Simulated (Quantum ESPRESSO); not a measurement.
## YbS in Quantum ESPRESSO: convergence with smearing width

Input of the first run (smearing width 0.5 eV); the others differ in this setting and in those tied to it:

pw.in

```
&CONTROL
  calculation = 'scf'
  prefix = 'pwscf'
  outdir = './tmp'
  pseudo_dir = './pseudo'
  tprnfor = .true.
  tstress = .true.
  disk_io = 'nowf'
/
&SYSTEM
  ibrav = 0
  nat = 2
  ntyp = 2
  ecutwfc = 50
  ecutrho = 300
  nbnd = 25
  occupations = 'smearing'
  smearing = 'mv'
  degauss = 0.03674932
  nspin = 2
  starting_magnetization(1) = 0.0417
  starting_magnetization(2) = 0
/
&ELECTRONS
  conv_thr = 4d-10
  electron_maxstep = 120
  mixing_beta = 0.3
/
ATOMIC_SPECIES
Yb   173.0540 Yb.GGA_PBE-JTH.UPF
S     32.0600 S.GGA_PBE-JTH.UPF
CELL_PARAMETERS angstrom
   0.0000000000    2.8385000000    2.8385000000
   2.8385000000    0.0000000000    2.8385000000
   2.8385000000    2.8385000000    0.0000000000
ATOMIC_POSITIONS crystal
Yb     0.5000000000    0.5000000000    0.5000000000
S      0.0000000000    0.0000000000    0.0000000000
K_POINTS automatic
8 8 8 0 0 0
```

Potentials or basis: JTH 2.0 PBE.

The run is started by

```console
$ OMP_NUM_THREADS=1 pw.x -in pw.in > pw.out
```

Hardware: 1 thread of Arm Neoverse V1, with other jobs on the host.

Question: The values tried are 0.5 eV, 0.3 eV, 0.2 eV, 0.136 eV, 0.1 eV, 0.05 eV, 0.025 eV, 0.01 eV, loosest first. From which on does the pressure stay within 0.1 GPa of the tightest run that finished?

Answer: From 0.05 eV on.

```tsv
smearing width	energy less the tightest run, at zero smearing (meV/atom)	pressure (GPa)	absolute moment (μB)	SCF cycles	CPU time (s)	peak memory (GiB)
0.5 eV	187.20	-2.46	0.81	26	190	0.34
0.3 eV	95.05	-2.45	0.54	19	140	0.34
0.2 eV	51.40	-2.43	0.38	21	160	0.34
0.136 eV	26.26	-2.36	0.27	21	160	0.34
0.1 eV	13.83	-2.51	0.20	18	140	0.34
0.05 eV	0.61	-2.12	0.02	21	160	0.34
0.025 eV	0.00	-2.10	0.00	21	160	0.34
0.01 eV	timed out after 430 s	-	-	-	-	-
```

Against the tightest run, the energy stays within 1 meV/atom from 0.05 eV on; the absolute moment stays within 0.02 μB from 0.05 eV on. Narrower smearing needs a denser k mesh, so at a fixed mesh the narrowest width isn't the most accurate. The tightest run that finished is the yardstick and may itself not be fully converged.

 The state reached can hang on the start; a lower one may exist.

The version of Quantum ESPRESSO was 7.5.
